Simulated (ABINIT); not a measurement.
# BiSe: single point with PBE

BiSe:

```
Bi Se
1.0
     0.00000    2.99500    2.99500
     2.99500    0.00000    2.99500
     2.99500    2.99500    0.00000
Bi Se
1 1
Cartesian
  0.0000 0.0000 0.0000
  2.9950 2.9950 2.9950
```

Measurements of this composition are mostly on another form, of space group No. 164.

```
Program             : ABINIT 10.8.3 (patched build)
Task                : single point
Functional          : PBE
Potentials or basis : PseudoDojo NC SR PBE v0.4.1 standard
Cutoff              : 1088 eV
k mesh              : 6 × 6 × 6
Occupations         : fermi-dirac, width 0.05 eV
Spin                : no spin polarisation
```

```
Pressure                                              : 5.8 GPa
Band gap on the k mesh                                : none (metal or under the smearing width)
Valence electrons inside the program's atomic spheres : Bi 10.70; Se 13.18
```

Levels at points of the mesh, in eV from the Fermi level:
```csv
k point,band 12,band 13,band 14,band 15,band 16,band 17,band 18,band 19
"(0.00, 0.00, 0.00)",-8.88,-3.35,-3.35,-3.35,2.64,2.64,2.64,5.10
"(0.50, 0.00, 0.00)",-11.86,-2.82,-2.82,-1.76,-1.50,-0.49,-0.49,7.44
"(0.50, 0.50, 0.00)",-10.54,-6.80,-4.91,-4.91,2.19,3.86,3.86,4.73
```

It took 14 s on 4 MPI ranks on Arm Neoverse V2, on a shared host, peak memory 0.36 GiB a rank.

Caveat: spin-orbit coupling is left out, which moves the levels of the heavy elements.
